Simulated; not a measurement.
## LiVO2 under changes of volume

One of the cells (8.583 Å³/atom); the others are scaled copies at fixed shape and fractional positions:

```xyz
4
Lattice="1.4186 0.8191 4.9245 -1.4186 0.8191 4.9245 0.0000 -1.6381 4.9245" Properties=species:S:1:pos:R:3 pbc="T T T"
V     0.0000    0.0000    7.3867
O     0.0000    0.0000   11.2012
O     0.0000    0.0000    3.5722
Li    0.0000    0.0000    0.0000
```

```yaml
Program: an electronic-structure code
Functional: PBEsol
Potentials_or_basis: built-in PAW
Cutoff: "420 eV (not typed: the program's choice for these potentials)"
k_mesh: 11 × 11 × 11
Occupations: fermi-dirac, width 0.05 eV
Spin: collinear spin, ferromagnetic start
Starting_moments: "[2.0, 0.0, 0.0, 0.0] μB"
```

```tsv
volume (Å³/atom)	energy over the lowest point (meV/atom)	pressure (GPa)	moment (μB per cell)	largest force (eV/Å)
8.068	19.02	13.7	0.00	2.085
8.240	?	?	?	?
8.411	1.19	3.4	0.00	1.439
8.583	0.00	-1.0	0.00	1.152
8.755	4.33	-2.2	1.19	0.865
8.926	8.35	-5.0	1.38	0.605
9.098	15.06	-6.6	1.71	0.309
```

Problem. What does the run at 8.240 Å³/atom give?

Solution. Energy over the lowest point 7.34 meV/atom; pressure 8.3 GPa; moment 0.00 μB per cell; largest force 1.749 eV/Å.

Worked out: A Birch-Murnaghan fit of order 3 (a polynomial in V^(-2/3)) to the other rows has its minimum at 8.51 Å³/atom with B0 = V·E''(V) = 189 GPa (rough, since the energies scatter) at fixed shape and positions, which overstates the stiffness. It gives 6.50 meV/atom at 8.240 Å³/atom, against the run's 7.34, and -dE/dV = 8.1 GPa, against 8.3. The moment follows no smooth curve through the other rows.

Energies are extrapolated to zero smearing.

Caveats: the PAW data sets come from PBE, with cores solved anew for the run's functional, which leaves a small shift of forces and pressure; forces of over 1 eV/Å show positions far from the minimum, so gaps and moduli don't describe the material at rest (some runs); the starting moments weren't kept (some runs).

Run times: 7 timed runs behind this (PBEsol single point; inputs of 4 atoms) took 9.2 to 36 s of wall time each (median 11 s), on 2 threads of Arm Neoverse V2. Launch command: `dft run input.yaml --threads 2 --pin off --max-ram 5632MiB --backend cpu --events-out ev --progress --plain --runs-dir out`. The hosts were shared with other jobs. The program was a development build.
